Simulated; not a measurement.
Ba₂ZrS₄ (I4/mmm) from a database of computed structures at its r2SCAN geometry, run in a PAW code at 3 levels of theory. (Simulation; spin polarisation is off.)

The r2SCAN input:
```yaml
crystal:
  lattice:
    - [-2.4912069056, 2.4912069056, 7.9101706477]
    - [2.4912069056, -2.4912069056, 7.9101706477]
    - [2.4912069056, 2.4912069056, -7.9101706477]
  atoms:
    - { symbol: Ba, position: [0.6418036597, 0.6418036597, 0.0] }
    - { symbol: Ba, position: [0.3581963403, 0.3581963403, 0.0] }
    - { symbol: Zr, position: [0.0, 0.0, 0.0] }
    - { symbol: S, position: [0.5, 0.0, 0.5] }
    - { symbol: S, position: [0.0, 0.5, 0.5] }
    - { symbol: S, position: [0.83682568, 0.83682568, 0.0] }
    - { symbol: S, position: [0.16317432, 0.16317432, 0.0] }
kpoints:
  mp_grid: { grid: [8, 8, 8] }
  band_path:
    path:
      - [0.0, 0.0, 0.0]
      - [0.0, 0.0, 0.5]
      - [0.25, 0.25, 0.25]
      - [0.0, 0.5, 0.0]
      - [0.5, 0.5, -0.5]
      - [0.2747963582, 0.7252036418, -0.2747963582]
      - [-0.2747963582, 0.2747963582, 0.2747963582]
      - [-0.0495927164, 0.0495927164, 0.5]
      - [0.5, 0.5, -0.0495927164]
    npoints: 1
hamiltonian:
  xc: r2scan
scf:
  occupations: { method: fixed }
  n_extra_bands: 5
output:
  forces: true
  stress: true
  eigenvalues: true
```

Main results, then, where recorded, the levels near the gap in eV from the Fermi energy (columns number the bands from 0), one row a point of the path (Γ, X, P, N, M, S, S₀, R, G):
```
Crystal: 7 atoms, lattice volume = 196.366 Å³
Symmetry: 16 space group operations
Space group: I4/mmm (ITA 139)
```
```
Basis set: ecut = 500 eV, 5005 PW (Γ), FFT grids on a1+a3, a2+a3, a3
Bands: 33, of which v1, the nominal top of the filled ones, is band 28 counted from 1 (27 counted from 0)
k-points: 59 of 512
Free energy (F): -19762.827555 eV
Fermi energy:    6.511758 eV
--- Forces (eV/Å), atoms counted from 1 ---
  atom   1  Ba      0.00000      0.00000      0.00210
  atom   2  Ba      0.00000      0.00000    -0.00210
  atom   3  Zr      0.00000      0.00000      0.00000
  atom   4  S       0.00000      0.00000      0.00000
  atom   5  S       0.00000      0.00000      0.00000
  atom   6  S       0.00000      0.00000    -0.00459
  atom   7  S       0.00000      0.00000      0.00459
--- Stress (GPa, compression-positive) ---
       -0.012800       0.000000       0.000000
        0.000000      -0.012800       0.000000
        0.000000       0.000000       0.022578
  P = ⅓ Tr σ = -0.0010 GPa (-0.010 kbar)
```
```tsv
band_25	band_26	band_27	band_28	band_29	band_30
-0.192	-0.192	-0.163	0.922	1.931	1.931
-0.711	-0.208	0.000	3.761	3.960	3.996
-0.259	-0.259	-0.208	3.797	3.797	4.016
-0.642	-0.581	-0.296	2.386	3.415	3.499
-0.901	-0.326	-0.326	0.929	2.502	2.502
-0.703	-0.645	-0.241	2.419	3.340	3.494
-0.703	-0.645	-0.241	2.419	3.340	3.494
-0.750	-0.264	-0.006	3.655	3.882	3.939
-0.750	-0.264	-0.006	3.655	3.882	3.939
```

With r2SCAN the valence top lies at X and the conduction bottom at Γ, 0.92 eV higher; the smallest vertical gap, at Γ, is 1.09 eV. The lowest empty level at M lies only 6 meV higher, so the place of the conduction bottom isn't settled.

Problem. Another run on the same cell gave
```
Basis set: ecut = 420 eV, 3839 PW (Γ), FFT grids on a1−a2, a2, a1+a3
Bands: 33, of which v1, the nominal top of the filled ones, is band 28 counted from 1 (27 counted from 0)
k-points: 13 of 64
hybrid outer 1: dexx = +2.224e-2 eV, tail = 2.02e-5 eV
hybrid outer 2: dexx = +4.619e-7 eV, tail = 8.01e-9 eV, Δε = 1.41e-3 eV, ΔF = 2.37e-3 eV/Å
Free energy (F): -19719.643998 eV
Fermi energy:    6.150077 eV
--- Forces (eV/Å), atoms counted from 1 ---
  atom   1  Ba      0.00000      0.00000    -0.00043
  atom   2  Ba      0.00000      0.00000      0.00043
  atom   3  Zr      0.00000      0.00000      0.00000
  atom   4  S       0.00000      0.00000      0.00000
  atom   5  S       0.00000      0.00000      0.00000
  atom   6  S       0.00000      0.00000      0.10927
  atom   7  S       0.00000      0.00000    -0.10927
--- Stress (GPa, compression-positive) ---
       -0.448504       0.000000       0.000000
        0.000000      -0.448504       0.000000
        0.000000       0.000000      -0.825082
  P = ⅓ Tr σ = -0.5740 GPa (-5.740 kbar)
```
```tsv
band_25	band_26	band_27	band_28	band_29	band_30
-0.204	-0.204	-0.184	1.372	2.432	2.432
-0.777	-0.194	0.000	4.420	4.640	4.648
-0.277	-0.277	-0.194	4.441	4.441	4.716
-0.687	-0.635	-0.313	2.942	4.095	4.147
-0.980	-0.348	-0.348	1.379	3.061	3.061
-0.764	-0.690	-0.254	2.979	4.010	4.147
-0.764	-0.690	-0.254	2.979	4.010	4.147
-0.797	-0.255	-0.006	4.286	4.558	4.658
-0.797	-0.255	-0.006	4.286	4.558	4.658
```
Which level of theory gave it?

Solution. It is HSE06, judged by the exchange loop and the size of the gap (a near hybrid could fit too), on 4×4×4; the blocks that differ from the first input, but for the band path:
```yaml
kpoints:
  mp_grid: { grid: [4, 4, 4] }
hamiltonian:
  xc: hse06
```
HSE06 gives an indirect gap of 1.37 eV, from X to Γ; the least direct gap is 1.56 eV at Γ. The lowest empty level at M lies only 7 meV higher, so the place of the conduction bottom isn't settled. The mean pressure at these positions is -0.6 GPa, compression counted positive. (The program warns that its thresholds are loose for a hybrid's stress.)

DDH-PBE0. Against the first input these blocks differ (the band path and keys that only write files left aside):
```yaml
crystal:
  # lattice and atoms as above
  host: atoms
kpoints:
  mp_grid: { grid: [4, 4, 4] }
hamiltonian:
  xc:
    exchange: pbe
    correlation: pbe
    exx: { coeff: inverse_dielectric }
```

```
ε∞ on k-mesh 4×4×4 of a primitive cell: xx 7.5669, yy 7.5669, zz 6.5403; 3/Tr ε∞, of that cell with its empty space = 0.13841350653144524
Basis set: ecut = 420 eV, 3839 PW (Γ), FFT grids on a1+a3, a2+a3, a3
Bands: 33, of which v1, the nominal top of the filled ones, is band 28 counted from 1 (27 counted from 0)
k-points: 13 of 64
hybrid outer 1: dexx = +6.518e-3 eV, tail = 2.97e-6 eV
hybrid outer 2: dexx = +4.226e-8 eV, tail = 4.58e-9 eV, Δε = 7.01e-4 eV, ΔF = 7.50e-4 eV/Å
Free energy (F): -19712.067977 eV
Fermi energy:    6.206661 eV
--- Forces (eV/Å), atoms counted from 1 ---
  atom   1  Ba      0.00000      0.00000    -0.00026
  atom   2  Ba      0.00000      0.00000      0.00026
  atom   3  Zr      0.00000      0.00000      0.00000
  atom   4  S       0.00000      0.00000      0.00000
  atom   5  S       0.00000      0.00000      0.00000
  atom   6  S       0.00000      0.00000      0.03907
  atom   7  S       0.00000      0.00000    -0.03907
--- Stress (GPa, compression-positive) ---
       -0.118905       0.000000       0.000000
        0.000000      -0.118905       0.000000
        0.000000       0.000000      -0.421175
  P = ⅓ Tr σ = -0.2197 GPa (-2.197 kbar)
```
```tsv
band_25	band_26	band_27	band_28	band_29	band_30
-0.181	-0.181	-0.162	1.386	2.433	2.433
-0.750	-0.193	0.000	4.362	4.554	4.606
-0.274	-0.274	-0.193	4.383	4.383	4.619
-0.659	-0.602	-0.314	2.929	4.033	4.086
-0.955	-0.319	-0.319	1.393	3.055	3.055
-0.732	-0.662	-0.254	2.965	3.953	4.083
-0.732	-0.662	-0.254	2.965	3.953	4.083
-0.791	-0.253	-0.006	4.233	4.468	4.569
-0.791	-0.253	-0.006	4.233	4.468	4.569
```

DDH-PBE0 gives an indirect gap of 1.39 eV, from X to Γ; the least direct gap is 1.55 eV at Γ. The lowest empty level at M lies only 7 meV higher, so the place of the conduction bottom isn't settled. The mean stress, -0.2 GPa, is small, and the program warns that its thresholds are loose for a hybrid's stress.

The hybrids run on coarser meshes, which limits their stresses and small splittings of levels.

Totals of different functionals can't be compared.

The runs are scalar-relativistic, without spin-orbit coupling.

Timing: 7 timed runs behind this (inputs of 7 atoms) needed 3.9 s to 2.4 min of wall time each (median 17 s), on 4 threads of AMD EPYC 9R45 (Zen 5). For example: PBE band structure, 3.9 s; r2SCAN single point, 5.4 s; PBE relaxation, 7.4 s; r2SCAN relaxation, 17 s; HSE06 single point, 1.7 min. Launch command: `dft run input.yaml --threads 4 --pin off --max-ram 7372MiB --backend cpu --events-out ev --progress --plain --runs-dir out`. Each time covers all that its run computed. The machines were shared with other jobs. The program was a development build.
